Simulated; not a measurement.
Input, command and steps of a relaxation.

```yaml
crystal:
  lattice:
    - [4.083866, 0.0, 0.0]
    - [0.0, 4.083866, 0.0]
    - [0.0, 0.0, 4.108587]
  atoms:
    - { symbol: Sr, position: [0.0, 0.0, 0.0] }
    - { symbol: Nb, position: [0.5, 0.5, 0.5] }
    - { symbol: "N", position: [0.5, 0.5, 0.0] }
    - { symbol: O, position: [0.5, 0.0, 0.5] }
    - { symbol: O, position: [0.0, 0.5, 0.5] }
basis:
  ecutwfc: 420
kpoints:
  mp_grid: { grid: [10, 10, 10] }
hamiltonian:
  xc: pbe
scf:
  occupations: { method: gaussian, width: 0.1 }
output:
  forces: true
  stress: true
  eigenvalues: true
relax:
  adjacent_minimum: "off"
  f_tol: 0.005
  max_steps: 80
  cell: { stress_tol: 0.05 }
```

```bash
dft run input.yaml --threads 2 --pin off --max-ram 5120MiB --backend cpu --events-out ev --progress --plain --runs-dir out
```

The calculation used DFT PBE, scalar-relativistic, plane waves, PAW.

Of 7 frames 6 are shown, positions in Å and forces in eV/Å; the SCF threshold varies from step to step. Steps run on the plane waves of an earlier cell, with a Pulay correction in the pressure. The basis is chosen afresh for the last frame, the zero of the energies, and at times for earlier ones too; energy and pressure step there, also at an unchanged geometry.

```xyz
5
Lattice="4.0839 0.0000 0.0000 0.0000 4.0839 0.0000 0.0000 0.0000 4.1086" Properties=species:S:1:pos:R:3:forces:R:3 pbc="T T T" step=1 free_energy_over_end_meV_per_atom=2.69 pressure_GPa=-3.25
Sr    0.0000    0.0000    0.0000    0.0000    0.0000    0.0000
Nb    2.0419    2.0419    2.0543    0.0000    0.0000    0.0000
N     2.0419    2.0419    0.0000    0.0000    0.0000    0.0000
O     2.0419    0.0000    2.0543    0.0000    0.0000    0.0000
O     0.0000    2.0419    2.0543    0.0000    0.0000    0.0000
5
Lattice="4.0486 0.0000 0.0000 0.0000 4.0486 0.0000 0.0000 0.0000 4.0789" Properties=species:S:1:pos:R:3:forces:R:3 pbc="T T T" step=2 free_energy_over_end_meV_per_atom=-0.55 pressure_GPa=1.20
Sr    0.0000    0.0000    0.0000    0.0000    0.0000    0.0000
Nb    2.0243    2.0243    2.0394    0.0000    0.0000    0.0000
N     2.0243    2.0243    0.0000    0.0000    0.0000    0.0000
O     2.0243    0.0000    2.0394    0.0000    0.0000    0.0000
O     0.0000    2.0243    2.0394    0.0000    0.0000    0.0000
5
Lattice="4.0563 0.0000 0.0000 0.0000 4.0563 0.0000 0.0000 0.0000 4.0897" Properties=species:S:1:pos:R:3:forces:R:3 pbc="T T T" step=3 free_energy_over_end_meV_per_atom=-0.63 pressure_GPa=-0.02
Sr    0.0000    0.0000    0.0000    0.0000    0.0000    0.0000
Nb    2.0281    2.0281    2.0449    0.0000    0.0000    0.0000
N     2.0281    2.0281    0.0000    0.0000    0.0000    0.0000
O     2.0281    0.0000    2.0449    0.0000    0.0000    0.0000
O     0.0000    2.0281    2.0449    0.0000    0.0000    0.0000
5
Lattice="4.0550 0.0000 0.0000 0.0000 4.0550 0.0000 0.0000 0.0000 4.0918" Properties=species:S:1:pos:R:3:forces:R:3 pbc="T T T" step=4 free_energy_over_end_meV_per_atom=-0.64 pressure_GPa=0.00
Sr    0.0000    0.0000    0.0000    0.0000    0.0000    0.0000
Nb    2.0275    2.0275    2.0459    0.0000    0.0000    0.0000
N     2.0275    2.0275    0.0000    0.0000    0.0000    0.0000
O     2.0275    0.0000    2.0459    0.0000    0.0000    0.0000
O     0.0000    2.0275    2.0459    0.0000    0.0000    0.0000
5
Lattice="4.0550 0.0000 0.0000 0.0000 4.0550 0.0000 0.0000 0.0000 4.0918" Properties=species:S:1:pos:R:3:forces:R:3 pbc="T T T" step=5 free_energy_over_end_meV_per_atom=0.01 pressure_GPa=-0.09
Sr    0.0000    0.0000    0.0000    0.0000    0.0000    0.0000
Nb    2.0275    2.0275    2.0459    0.0000    0.0000    0.0000
N     2.0275    2.0275    0.0000    0.0000    0.0000    0.0000
O     2.0275    0.0000    2.0459    0.0000    0.0000    0.0000
O     0.0000    2.0275    2.0459    0.0000    0.0000    0.0000
5
Lattice="4.0539 0.0000 0.0000 0.0000 4.0539 0.0000 0.0000 0.0000 4.0919" Properties=species:S:1:pos:R:3:forces:R:3 pbc="T T T" step=7 free_energy_over_end_meV_per_atom=0.00 pressure_GPa=0.00
Sr    0.0000    0.0000    0.0000    0.0000    0.0000    0.0000
Nb    2.0269    2.0269    2.0459    0.0000    0.0000    0.0000
N     2.0269    2.0269    0.0000    0.0000    0.0000    0.0000
O     2.0269    0.0000    2.0459    0.0000    0.0000    0.0000
O     0.0000    2.0269    2.0459    0.0000    0.0000    0.0000
```

Time: 39 s on 2 threads of Arm Neoverse V2, on a shared host, peak memory 0.48 GiB.